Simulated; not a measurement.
Bulk crystal (ZrS) after relaxation:

```
Zr S
1.0
     0.00000    2.58308    2.58308
     2.58308    0.00000    2.58308
     2.58308    2.58308    0.00000
Zr S
1 1
Direct
  0.00000 0.00000 0.00000
  0.50000 0.50000 0.50000
```

Miller indices refer to the conventional cell of Fm-3m (No. 225), a = 5.166 Å, b = 5.166 Å, c = 5.166 Å, α = 90.00°, β = 90.00°, γ = 90.00°.

The (100) slab of 5 planes, 10.3 Å thick with 15 Å of vacuum as cut; outer planes ZrS (top) and ZrS (bottom).

All numbers below come from an electronic-structure code, DFT PBEsol, scalar-relativistic, plane waves, PAW. Settings: cutoff 420 eV, Γ-centred mesh 10×10×1 on the computed 10-atom cell, Gaussian smearing of 0.10 eV; no spin polarisation. A dipole correction removes the field between periodic images along c.

Results for the relaxed slab:

For the relaxed slab, the surface energy (mean of both faces) is 0.41 J/m². The work function is 3.35 eV.

Relaxation lowers the energy by 0.625 J/m² a face; the largest move is 0.277 Å.

```tsv
plane (bottom to top)	atoms	spacing to next, bulk (Å)	relaxed (Å)	change (%)	rumpling (Å)
1	ZrS	2.583	2.567	-0.6	0.523
2	ZrS	2.583	2.583	0.0	0.156
3	ZrS	2.583	2.583	0.0	0.000
4	ZrS	2.583	2.567	-0.6	0.156
5	ZrS				0.523
```

Cost: 4 of the runs behind this (inputs of 2 to 10 atoms) took 8.6 s to 9.4 min of wall time each, on one thread of Intel Xeon 6975P-C (Granite Rapids) or Intel Xeon at 2.5 GHz (Skylake/Cascade Lake). The hosts were shared with other jobs. The program was a development build.
